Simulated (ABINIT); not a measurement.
Wanted: the native input for an ABINIT 10.8.3 (patched build) run.

```
Task                : equation of state
Functional          : LDA-PZ
Potentials or basis : JTH PAW LDA v2.0
Cutoff              : 463 eV
k mesh              : 10 × 10 × 5
Occupations         : fermi-dirac, width 0.05 eV
Spin                : no spin polarisation
Fine-grid cutoff    : 925.187 eV
```

The system is Hf.

```
Hf
1.0
     3.19670    0.00000    0.00000
    -1.59835    2.76842    0.00000
     0.00000    0.00000    5.05780
Hf
2
Direct
  0.66667 0.33333 0.75000
  0.33333 0.66667 0.25000
```

The input as run:

run.abi

```
# Datasets: one volume each
ndtset 7
getwfk -1
scalecart1 3*0.9795861087
scalecart2 3*0.9864848297
scalecart3 3*0.9932883884
scalecart4 3*1.0000000000
scalecart5 3*1.0066227096
scalecart6 3*1.0131594038
scalecart7 3*1.0196128224

# Pseudopotentials
pp_dirpath "./"
pseudos "Hf.LDA_PW-JTH.xml"

# Structure
acell 6.0408875026 6.0408875026 9.5578567931
rprim
     1.0000000000     0.0000000000     0.0000000000
    -0.5000000000     0.8660254038     0.0000000000
     0.0000000000     0.0000000000     1.0000000000
ntypat 1
znucl 72
natom 2
typat 1 1
xred
     0.6666666667     0.3333333333     0.7500000000
     0.3333333333     0.6666666667     0.2500000000

# Plane-wave basis
ecut 17.0
pawecutdg 34.0

# k points
kptopt 1
ngkpt 10 10 5
nshiftk 1
shiftk 0.0 0.0 0.0

# Exchange and correlation
ixc 2

# Bands and occupations
nband 16
occopt 3
tsmear 0.05 eV

# SCF cycle
nstep 100
tolvrs 1.0e-9

# Output
iomode 3
prtwf 1
prtden 0
prteig 0
prtebands 0
enunit 2
```

Potentials or basis: JTH PAW LDA v2.0.

Launch:

```bash
$ abinit run.abi > log 2>&1
```

Results of the run:

The equilibrium volume is 20.82 Å³/atom (rough: see the caveat) and the bulk modulus at fixed shape and positions is 120 GPa (rough).

Caveat: pressures at fixed basis lie under the slope of the energies; the minimum lies near or beyond the end of the volumes run; the cell was scaled at fixed shape and fractional positions, which overstates the stiffness of a crystal with free parameters, most of all of layers and chains.

Run time: 95 s on 1 thread of Arm Neoverse V1, on a shared host, peak memory 0.15 GiB.
